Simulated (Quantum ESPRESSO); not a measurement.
Runs of Quantum ESPRESSO 7.5 on MgZnO2. It takes space group P3m1 (No. 156, trigonal). Conventional cell: a = 3.306 Å, b = 3.306 Å, c = 5.209 Å, α = 90.00°, β = 90.00°, γ = 120.00°. Zn (site symmetry 3m) has 4 O at 2.01 Å as nearest neighbours. Mg (site symmetry 3m) has 4 O at 1.99 to 2.01 Å as nearest neighbours. O (site symmetry 3m) is surrounded by 3 Mg at 1.99 Å and 1 Zn at 2.01 Å. Around O (site symmetry 3m) lie 3 Zn at 2.01 Å and 1 Mg at 2.01 Å. The cell comes from a database or a generator and needn't be the stable form of this composition.

```csv
task,level,potentials or basis,cutoff (eV),form of the LDA correlation,gap on the mesh (eV),pressure (GPa),V0 of scaled cells (Å³/atom),B0 (GPa),largest force (eV/Å)
single point,PBE,SSSP 1.3 efficiency PBE,748,-,(b),(a),-,-,0.04
equation of state,PBE,SSSP 1.3 efficiency PBE,748,-,-,-,12.27,123,-
equation of state,PBEsol,GBRV 1.5 PBEsol,762,-,-,-,11.86,132,-
band structure,LDA,GBRV 1.5 LDA,762,PZ81,(c),-9.4,-,-,0.21
```

Alike in all rows: no spin polarisation; cell as given; k mesh 9 × 9 × 5; smearing fermi-dirac 0.05 eV.

Q: Estimate the missing entries.

A: (a) -0.7; (b) 1.72; (c) 1.66.

Caveats: the cell was scaled at fixed shape and fractional positions, which overstates the stiffness of a crystal with free parameters, most of all of layers and chains (some runs).

The runs don't all hold the same shells in valence.

Wall time of the runs with 4 atoms in the input: PBE single point, 43 s; LDA band structure, 76 s; PBE equation of state, 3.8 min; PBEsol equation of state, 5 min. They ran on 2 MPI ranks of AMD EPYC 7R43 (Zen 3). Launch command of the longest: `OMP_NUM_THREADS=1 mpirun -n 2 pw.x -nk 2 -in pw.in > pw.out`. The times give a sense of scale, and aren't a controlled comparison. The hosts were shared with other jobs, which can slow a run.
